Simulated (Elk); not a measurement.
# Cd: responses from an all-electron ground state

Aim: an all-electron ground state, then a pass on a fine mesh and the responses that follow from it, each started from the saved state. Runs: reference run (Elk).

This is Cd in the fcc structure; at room conditions it is hcp.

Method: DFT PBEsol, all-electron APW+lo, scalar-relativistic unless said, in Elk 11.2.3 (patched build).

### Step 1. The system as given

Symmetry: Fm-3m, No. 225, cubic system. The conventional cell has a = 4.436 Å, b = 4.436 Å, c = 4.436 Å, α = 90.00°, β = 90.00°, γ = 90.00°. Around Cd (site symmetry m-3m) lie 12 Cd at 3.14 Å.

Coordinates:

```xyz
1
Lattice="0.0000 2.2181 2.2181 2.2181 0.0000 2.2181 2.2181 2.2181 0.0000" Properties=species:S:1:pos:R:3 pbc="T T T"
Cd    0.0000    0.0000    0.0000
```

Cartesian axes are those of the input's lattice vectors. The structure goes back to a database entry.

### Step 2. Reference run, ground state, Elk

The input, elk.in:

```
tasks
  0

xctype
  22

rgkmax
  7.5

gmaxvr
  14.0

lmaxapw
  9

lmaxo
  7

lmaxi
  2

nrmtscf
  1.5

lradstp
  4

nempty
  5

epspot
  1e-06

epsengy
  0.0001

maxscl
  150

swidth
  0.002

sppath
  './'

avec
  0.00000000000 4.19169553091 4.19169553091
  4.19169553091 0.00000000000 4.19169553091
  4.19169553091 4.19169553091 0.00000000000

atoms
  1
  'Cd.in'
  1
  0.000000000000 0.000000000000 0.000000000000   0.000 0.000 0.000

ngridk
  10 10 10
```

The species files are Elk's own, with muffin-tin radii of Cd 2.6 bohr.

The run is started by

```sh
OMP_NUM_THREADS=1 elk
```

The terminal shows:

```text
┌─────────────────────────────────┐
│ Elk code version 11.2.3 started │
└─────────────────────────────────┘

Info(readinput): the functional depends on the density's gradient
 twice the muffin-tin radial points are taken where nrmtscf is not given

┌──────────────────┐
│ Current task : 0 │
└──────────────────┘

Warning(gndstate): core states of species 1 leak from the muffin-tin :   0.2420451603E-03

┌──────────────────┐
│ Elk code stopped │
└──────────────────┘
```

INFO.OUT:

```text
┌─────────────────────────┐
│ Elk code version 11.2.3 │
└─────────────────────────┘

All units are atomic (Hartree, Bohr, etc.)

┌─────────────────────────────────────────────────┐
│ Ground-state run starting from atomic densities │
└─────────────────────────────────────────────────┘

Lattice vectors :
   0.000000000       4.191695531       4.191695531
   4.191695531       0.000000000       4.191695531
   4.191695531       4.191695531       0.000000000

Reciprocal lattice vectors :
 -0.7494801639      0.7494801639      0.7494801639
  0.7494801639     -0.7494801639      0.7494801639
  0.7494801639      0.7494801639     -0.7494801639

Unit cell volume      :    147.2987917
Brillouin zone volume :    1.683993538

Muffin-tin inner radius fraction :   0.1000000000E-01

Nuclei treated as point charges

Species : 1 (Cd)
 parameters loaded from : Cd.in
 name : cadmium
 nuclear charge    :   -48.00000000
 electronic charge :    48.00000000
 atomic mass :    204912.7176
 muffin-tin radius :    2.600000000
 number of radial points in muffin-tin :    897
 inner part over the whole radius :   0.9874228195E-02
 number on inner part of muffin-tin    :    645
 approximate nuclear radius :   0.8708852602E-04
 number of mesh points to nuclear radius :    335
 atomic positions (lattice), magnetic fields (Cartesian) :
  1 :   0.00000000  0.00000000  0.00000000    0.00000000  0.00000000  0.00000000

Total number of atoms per unit cell :    1
Total muffin-tin volume :    73.62217664
 ratio of muffin-tin to unit cell volume :   0.4998152108

Spin treatment :
 spin-unpolarised

Number of Bravais lattice symmetries :   48
Number of crystal symmetries         :   48
Crystal has inversion symmetry
Real symmetric eigensolver will be used

k-point grid :     10    10    10
k-point offset :    0.000000000       0.000000000       0.000000000
k-point set is reduced with full crystal symmetry group
Total number of k-points :       47

Muffin-tin radius times maximum |G+k| :    7.500000000
 using average radius
Maximum |G+k| for APW functions       :    2.884615385
Maximum (1/2)|G+k|²                   :    4.160502959
Maximum |G| for potential and density :    14.00000000
Constant for pseudocharge density :    9
 order of it for each species :   16
 order of it for pair densities of each species (exact exchange by exxq0 0: 17) :   11
Radial integration step length :    4

G-vector grid sizes :     27    27    27
Number of G-vectors :     6855

Maximum angular momentum used for
 APW functions            :    9
 outer part of muffin-tin :    7
 inner part of muffin-tin :    2

Total nuclear charge    :   -48.00000000
Total core charge       :    30.00000000
Total valence charge    :    18.00000000
Total excess charge     :    0.000000000
Total electronic charge :    48.00000000

Effective Wigner radius, rₛ :   0.9014807263

Number of empty states         :      5
Total number of valence states :     15
Total number of core states    :     30

Third-order local-orbitals added for an l without core states : T
Total number of local-orbitals :     17

Exchange-correlation functional :     22     0     0
 PBEsol, Phys. Rev. Lett. 100, 136406 (2008)
 gradient requirement :    1
 generalised gradient approximation (GGA)

Smearing type :    3
 Fermi-Dirac
Smearing width :   0.2000000000E-02
Effective electronic temperature (K) :    631.5500496

Mixing type :    3
 Broyden mixing, J. Phys. A: Math. Gen. 17, L317 (1984)

Kohn-Sham potential initialised from atomic data

┌──────────────────────────────┐
│ Self-consistent loop started │
└──────────────────────────────┘

┌─────────────────┐
│ Loop number : 1 │
└─────────────────┘

Energies :
 Fermi                       :     0.11567714739744
 sum of occupied eigenvalues :     -3362.0288376040
 electron kinetic            :      5861.9863059035
 core electron kinetic       :      5677.9179790921
 Coulomb                     :     -11303.569598820
 Coulomb potential           :     -9023.8048844085
 nuclear-nuclear             :     -630.02680782279
 electron-nuclear            :     -12340.000965813
 Hartree                     :      1666.4581748161
 Madelung                    :     -6791.6671566154
 xc potential                :     -200.21025909895
 exchange                    :     -149.09186929331
 correlation                 :     -2.9117083077235
 electron entropic           :    -0.21285775459752E-03
 total energy                :     -5593.5870833749

Density of states at Fermi energy :    16.98556934
 (states/Hartree/unit cell)

Estimated indirect band gap :   0.1768909783E-02
 from k-point 26 to k-point 30
Estimated direct band gap   :   0.6009716346E-02
 at k-point 26

Charges :
 core                        :    30.00000000
 valence                     :    18.00000000
 interstitial                :    1.421723239
 muffin-tins (core leakage)
  species : 1 (Cd)
   atom 1                    :    46.57827676     (  0.2542267180E-03)
 total in muffin-tins        :    46.57827676
 total calculated charge     :    47.99961099
 total charge                :    48.00000000
 error                       :   0.3890139757E-03

[... loops left out ...]

┌──────────────────┐
│ Loop number : 14 │
└──────────────────┘

Energies :
 Fermi                       :     0.22028249682186
 sum of occupied eigenvalues :     -3358.4102804040
 electron kinetic            :      5863.9214887332
 core electron kinetic       :      5678.0314861890
 Coulomb                     :     -11305.226112382
 Coulomb potential           :     -9022.3595845535
 nuclear-nuclear             :     -630.02680782279
 electron-nuclear            :     -12344.759211249
 Hartree                     :      1669.5599066895
 Madelung                    :     -6794.0463201052
 xc potential                :     -199.97218458367
 exchange                    :     -149.21130991846
 correlation                 :     -2.9131480878038
 electron entropic           :    -0.18085451227566E-03
 total energy                :     -5593.4292625096

Density of states at Fermi energy :    13.66712556
 (states/Hartree/unit cell)

Estimated indirect band gap :   0.5214934994E-02
 from k-point 26 to k-point 30
Estimated direct band gap   :   0.8921253226E-02
 at k-point 26

Charges :
 core                        :    30.00000000
 valence                     :    18.00000000
 interstitial                :    1.374529231
 muffin-tins (core leakage)
  species : 1 (Cd)
   atom 1                    :    46.62547077     (  0.2420451603E-03)
 total in muffin-tins        :    46.62547077
 total calculated charge     :    47.99961656
 total charge                :    48.00000000
 error                       :   0.3834448992E-03

┌──────────────────────────────┐
│ Self-consistent loop stopped │
└──────────────────────────────┘

Warning : core states of species 1 leak from the muffin-tin :   0.2420451603E-03

Wrote STATE.OUT
```

Run time: 4.8 s. Hardware: 1 thread of Arm Neoverse V2, shared host; peak memory 0.05 GiB.

No gap on this mesh.

### Step 3. Reference run, fine mesh, Elk

Edit elk.in of step 2 so:

```diff
@@ -1,3 +1,4 @@
 tasks
-  0
+  1
+  120
 
@@ -28,3 +29,3 @@
 nempty
-  5
+  18
 
@@ -37,3 +38,3 @@
 maxscl
-  150
+  1
 
@@ -41,2 +42,8 @@
   0.002
+
+lorbcnd
+  .true.
+
+nxlo
+  3
 
@@ -57,2 +64,2 @@
 ngridk
-  10 10 10
+  20 20 20
```

The run is started by

```sh
OMP_NUM_THREADS=1 elk
```

Standard output:

```text
┌─────────────────────────────────┐
│ Elk code version 11.2.3 started │
└─────────────────────────────────┘

Info(readinput): the functional depends on the density's gradient
 twice the muffin-tin radial points are taken where nrmtscf is not given

┌──────────────────┐
│ Current task : 1 │
└──────────────────┘

Warning(gndstate): core states of species 1 leak from the muffin-tin :   0.2420451553E-03

┌────────────────────┐
│ Current task : 120 │
└────────────────────┘

Info(writepmat):
 momentum matrix elements written to file PMAT.OUT

┌──────────────────┐
│ Elk code stopped │
└──────────────────┘
```

INFO.OUT:

```text
┌─────────────────────────┐
│ Elk code version 11.2.3 │
└─────────────────────────┘

All units are atomic (Hartree, Bohr, etc.)

┌──────────────────────────────────────────┐
│ Ground-state run resuming from STATE.OUT │
└──────────────────────────────────────────┘

Lattice vectors :
   0.000000000       4.191695531       4.191695531
   4.191695531       0.000000000       4.191695531
   4.191695531       4.191695531       0.000000000

Reciprocal lattice vectors :
 -0.7494801639      0.7494801639      0.7494801639
  0.7494801639     -0.7494801639      0.7494801639
  0.7494801639      0.7494801639     -0.7494801639

Unit cell volume      :    147.2987917
Brillouin zone volume :    1.683993538

Muffin-tin inner radius fraction :   0.1000000000E-01

Nuclei treated as point charges

Species : 1 (Cd)
 parameters loaded from : Cd.in
 name : cadmium
 nuclear charge    :   -48.00000000
 electronic charge :    48.00000000
 atomic mass :    204912.7176
 muffin-tin radius :    2.600000000
 number of radial points in muffin-tin :    897
 inner part over the whole radius :   0.9874228195E-02
 number on inner part of muffin-tin    :    645
 approximate nuclear radius :   0.8708852602E-04
 number of mesh points to nuclear radius :    335
 atomic positions (lattice), magnetic fields (Cartesian) :
  1 :   0.00000000  0.00000000  0.00000000    0.00000000  0.00000000  0.00000000

Total number of atoms per unit cell :    1
Total muffin-tin volume :    73.62217664
 ratio of muffin-tin to unit cell volume :   0.4998152108

Spin treatment :
 spin-unpolarised

Number of Bravais lattice symmetries :   48
Number of crystal symmetries         :   48
Crystal has inversion symmetry
Real symmetric eigensolver will be used

k-point grid :     20    20    20
k-point offset :    0.000000000       0.000000000       0.000000000
k-point set is reduced with full crystal symmetry group
Total number of k-points :      256

Muffin-tin radius times maximum |G+k| :    7.500000000
 using average radius
Maximum |G+k| for APW functions       :    2.884615385
Maximum (1/2)|G+k|²                   :    4.160502959
Maximum |G| for potential and density :    14.00000000
Constant for pseudocharge density :    9
 order of it for each species :   16
 order of it for pair densities of each species (exact exchange by exxq0 0: 17) :   11
Radial integration step length :    4

G-vector grid sizes :     27    27    27
Number of G-vectors :     6855

Maximum angular momentum used for
 APW functions            :    9
 outer part of muffin-tin :    7
 inner part of muffin-tin :    2

Total nuclear charge    :   -48.00000000
Total core charge       :    30.00000000
Total valence charge    :    18.00000000
Total excess charge     :    0.000000000
Total electronic charge :    48.00000000

Effective Wigner radius, rₛ :   0.9014807263

Number of empty states         :     18
Total number of valence states :     28
Total number of core states    :     30

Conduction state local-orbitals added automatically
Third-order local-orbitals added for an l without core states : F
Total number of local-orbitals :    108

Exchange-correlation functional :     22     0     0
 PBEsol, Phys. Rev. Lett. 100, 136406 (2008)
 gradient requirement :    1
 generalised gradient approximation (GGA)

Smearing type :    3
 Fermi-Dirac
Smearing width :   0.2000000000E-02
Effective electronic temperature (K) :    631.5500496

Mixing type :    3
 Broyden mixing, J. Phys. A: Math. Gen. 17, L317 (1984)

Potential read in from STATE.OUT

┌──────────────────────────────┐
│ Self-consistent loop started │
└──────────────────────────────┘

┌─────────────────┐
│ Loop number : 1 │
└─────────────────┘

Reached self-consistent loops maximum

Energies :
 Fermi                       :     0.21539676473214
 sum of occupied eigenvalues :     -3358.4105390787
 electron kinetic            :      5863.9482417883
 core electron kinetic       :      5678.0312987170
 Coulomb                     :     -11305.252448760
 Coulomb potential           :     -9022.3624395281
 nuclear-nuclear             :     -630.02680782279
 electron-nuclear            :     -12344.805787284
 Hartree                     :      1669.5801463466
 Madelung                    :     -6794.0712289960
 xc potential                :     -199.99634133884
 exchange                    :     -149.21214144777
 correlation                 :     -2.9132039564878
 electron entropic           :    -0.10227202814085E-03
 total energy                :     -5593.4296546480

Density of states at Fermi energy :    7.253699508
 (states/Hartree/unit cell)

Estimated indirect band gap :   0.3020155009E-02
 from k-point 252 to k-point 71
Estimated direct band gap   :   0.3108894977E-01
 at k-point 165

Charges :
 core                        :    30.00000000
 valence                     :    18.00000000
 interstitial                :    1.376556628
 muffin-tins (core leakage)
  species : 1 (Cd)
   atom 1                    :    46.62344337     (  0.2420451553E-03)
 total in muffin-tins        :    46.62344337
 total calculated charge     :    47.99961853
 total charge                :    48.00000000
 error                       :   0.3814740316E-03

┌──────────────────────────────┐
│ Self-consistent loop stopped │
└──────────────────────────────┘

Warning : core states of species 1 leak from the muffin-tin :   0.2420451553E-03
```

Run time: 8 s. Hardware: 1 thread of Arm Neoverse V2, shared host; peak memory 0.07 GiB.

No gap on this mesh.

### Step 4. Reference run, optics, Elk

Edit elk.in of step 3 so:

```diff
@@ -1,4 +1,3 @@
 tasks
-  1
-  120
+  121
 
@@ -38,6 +37,6 @@
 maxscl
-  1
+  150
 
 swidth
-  0.002
+  0.007
 
@@ -48,2 +47,5 @@
   3
+
+intraband
+  .true.
 
@@ -65 +67,10 @@
   20 20 20
+
+wplot
+  150 100 0
+  0.007350 1.109830
+
+optcomp
+  1 1
+  2 2
+  3 3
```

The run is started by

```sh
OMP_NUM_THREADS=1 elk
```

The terminal shows:

```text
┌─────────────────────────────────┐
│ Elk code version 11.2.3 started │
└─────────────────────────────────┘

Info(readinput): the functional depends on the density's gradient
 twice the muffin-tin radial points are taken where nrmtscf is not given

┌────────────────────┐
│ Current task : 121 │
└────────────────────┘

Info(dielectric):
 dielectric tensor written to EPSILON_ij.OUT
 optical conductivity written to SIGMA_ij.OUT
 plasma frequency written to PLASMA_ij.OUT
 for components
  i = 1, j = 1
  i = 2, j = 2
  i = 3, j = 3

┌──────────────────┐
│ Elk code stopped │
└──────────────────┘
```

Wall time 21 s (1 thread of Arm Neoverse V2, shared host); peak memory 0.04 GiB.

Dielectric function (independent particles; smoothed further over energy, so single values depart from the program's file; independent particles, no excitons); n, R and the loss function are for light polarised along x:

```tsv
E (eV)	Re εxx	Im εxx	n	R	loss
1.0	-98.09	25.40	1.27	0.951	0.002
2.2	-20.37	8.52	0.92	0.852	0.017
3.4	-9.21	2.17	0.35	0.873	0.024
4.6	-4.38	0.93	0.22	0.851	0.046
5.8	-1.97	0.55	0.19	0.773	0.132
7.0	-0.55	0.36	0.23	0.564	0.830
8.2	0.52	0.50	0.79	0.045	0.966
9.4	0.67	0.89	0.95	0.056	0.715
10.6	0.75	0.86	0.97	0.048	0.658
11.8	0.89	0.86	1.03	0.041	0.560
13.0	0.98	0.87	1.07	0.038	0.506
14.2	1.03	0.94	1.10	0.042	0.483
15.4	0.89	0.98	1.05	0.049	0.561
16.6	0.83	0.81	1.00	0.039	0.599
17.8	0.89	0.65	1.00	0.026	0.532
19.0	1.05	0.55	1.06	0.016	0.393
20.2	1.30	0.65	1.17	0.022	0.306
21.4	1.21	1.08	1.19	0.049	0.413
22.6	0.77	0.92	0.99	0.052	0.643
23.8	0.76	0.54	0.92	0.025	0.627
25.0	1.02	0.45	1.03	0.012	0.365
26.2	1.09	0.56	1.08	0.017	0.373
27.4	1.18	0.58	1.12	0.018	0.333
28.6	1.15	0.70	1.12	0.025	0.387
29.8	1.12	0.73	1.11	0.026	0.405
```

### Step 5. Reference run, nesting, Elk

Edit elk.in of step 4 so:

```diff
@@ -1,3 +1,4 @@
 tasks
-  121
+  105
+  10
 
@@ -48,5 +49,2 @@
 
-intraband
-  .true.
-
 sppath
@@ -69,8 +67,3 @@
 wplot
-  150 100 0
-  0.007350 1.109830
-
-optcomp
-  1 1
-  2 2
-  3 3
+  120 100 1
+  -0.3 0.3
```

The run is started by

```sh
OMP_NUM_THREADS=1 elk
```

Standard output:

```text
┌─────────────────────────────────┐
│ Elk code version 11.2.3 started │
└─────────────────────────────────┘

Info(readinput): the functional depends on the density's gradient
 twice the muffin-tin radial points are taken where nrmtscf is not given

┌────────────────────┐
│ Current task : 105 │
└────────────────────┘

Info(nesting):
 Nesting function N(q) written to NEST3D.OUT for plotting

 Total integrated nesting per unit volume written to NESTING.OUT

┌───────────────────┐
│ Current task : 10 │
└───────────────────┘

Info(writedos):
 Total density of states written to TDOS.OUT

 Partial density of states written to PDOS_Sss_Aaaaa.OUT
 for all species and atoms

 Spin-quantisation axis :    0.000000000       0.000000000       1.000000000

 Eigenvalues of a random matrix symmetrised with the site
 symmetries in the Yₗₘ basis written to ELMIREP.OUT for all
 species and atoms. Degenerate eigenvalues correspond to
 irreducible representations of each site symmetry group

 Interstitial density of states written to IDOS.OUT

 Fermi energy is at zero in plots

 DOS units are states/Hartree/unit cell

┌──────────────────┐
│ Elk code stopped │
└──────────────────┘
```

Run time: 18 s. Hardware: 1 thread of Arm Neoverse V2, shared host; peak memory 0.09 GiB.

Nesting function over its mean along lines of the zone:

```tsv
line	values
Γ–X	5.49 2.45 1.68 1.29 0.89 0.91 0.78 0.74 0.74 0.65 0.95
Γ–L	5.49 3.04 2.18 1.72 1.47 1.31 1.16 1.05 0.99 0.93 0.82
L–W	0.82 0.94 0.93 0.95 0.89 1.02
W–X	1.02 0.97 0.90 0.69 0.78 0.95
```

### Step 6. Reference run, loss at finite q, Elk

Edit elk.in of step 5 so:

```diff
@@ -1,4 +1,3 @@
 tasks
-  105
-  10
+  320
 
@@ -49,2 +48,11 @@
 
+emaxrf
+  1.502
+
+fxctype
+  1
+
+gmaxrf
+  2.2
+
 sppath
@@ -64,6 +72,9 @@
 ngridk
-  20 20 20
+  10 10 10
 
 wplot
-  120 100 1
-  -0.3 0.3
+  150 100 0
+  0.007350 1.109830
+
+vecql
+  0.1000000000 0.1000000000 0.1000000000
```

The run is started by

```sh
OMP_NUM_THREADS=1 elk
```

The terminal shows:

```text
┌─────────────────────────────────┐
│ Elk code version 11.2.3 started │
└─────────────────────────────────┘

Info(readinput): the functional depends on the density's gradient
 twice the muffin-tin radial points are taken where nrmtscf is not given

┌────────────────────┐
│ Current task : 320 │
└────────────────────┘

Info(tddftlr):
 Dielectric tensor written to EPSILON_TDDFT.OUT
 Inverse written to EPSINV_TDDFT.OUT
 q-vector (lattice coordinates) :
  0.1000000000      0.1000000000      0.1000000000
 q-vector length :   0.1298137723

┌──────────────────┐
│ Elk code stopped │
└──────────────────┘
```

Wall time 69 s (1 thread of Arm Neoverse V2, shared host); peak memory 0.04 GiB.

Loss function at q = 0.245 1/Å (random-phase approximation with local fields):

| E (eV) | −Im 1/ε |
| --- | --- |
| 0.4 | 0.007 |
| 1.6 | 0.017 |
| 3.0 | 0.021 |
| 4.2 | 0.024 |
| 5.6 | 0.077 |
| 6.8 | 0.155 |
| 8.2 | 2.201 |
| 9.4 | 1.014 |
| 10.6 | 0.962 |
| 12.0 | 0.822 |
| 13.2 | 0.614 |
| 14.6 | 0.670 |
| 15.8 | 0.792 |
| 17.2 | 0.772 |
| 18.4 | 0.569 |
| 19.8 | 0.356 |
| 21.0 | 0.383 |
| 22.2 | 0.583 |
| 23.6 | 0.718 |
| 24.8 | 0.356 |
| 26.2 | 0.392 |
| 27.4 | 0.345 |
| 28.8 | 0.367 |
| 30.0 | 0.417 |

### Step 7. Reference run, loss at finite q, Elk

Edit elk.in of step 6 so:

```diff
@@ -79,2 +79,2 @@
 vecql
-  0.1000000000 0.1000000000 0.1000000000
+  0.2000000000 0.2000000000 0.2000000000
```

The run is started by

```sh
OMP_NUM_THREADS=1 elk
```

Standard output:

```text
┌─────────────────────────────────┐
│ Elk code version 11.2.3 started │
└─────────────────────────────────┘

Info(readinput): the functional depends on the density's gradient
 twice the muffin-tin radial points are taken where nrmtscf is not given

┌────────────────────┐
│ Current task : 320 │
└────────────────────┘

Info(tddftlr):
 Dielectric tensor written to EPSILON_TDDFT.OUT
 Inverse written to EPSINV_TDDFT.OUT
 q-vector (lattice coordinates) :
  0.2000000000      0.2000000000      0.2000000000
 q-vector length :   0.2596275446

┌──────────────────┐
│ Elk code stopped │
└──────────────────┘
```

Run time: 71 s. Hardware: 1 thread of Arm Neoverse V2, shared host; peak memory 0.04 GiB.

Loss function at q = 0.491 1/Å (random-phase approximation with local fields):

| E (eV) | −Im 1/ε |
| --- | --- |
| 0.4 | 0.009 |
| 1.6 | 0.031 |
| 3.0 | 0.037 |
| 4.2 | 0.074 |
| 5.6 | 0.075 |
| 6.8 | 0.064 |
| 8.2 | 0.508 |
| 9.4 | 0.991 |
| 10.6 | 1.337 |
| 12.0 | 0.897 |
| 13.2 | 0.729 |
| 14.6 | 0.718 |
| 15.8 | 0.802 |
| 17.2 | 0.806 |
| 18.4 | 0.655 |
| 19.8 | 0.385 |
| 21.0 | 0.378 |
| 22.2 | 0.581 |
| 23.6 | 0.674 |
| 24.8 | 0.372 |
| 26.2 | 0.400 |
| 27.4 | 0.354 |
| 28.8 | 0.374 |
| 30.0 | 0.421 |

[end of part 1 of 2]
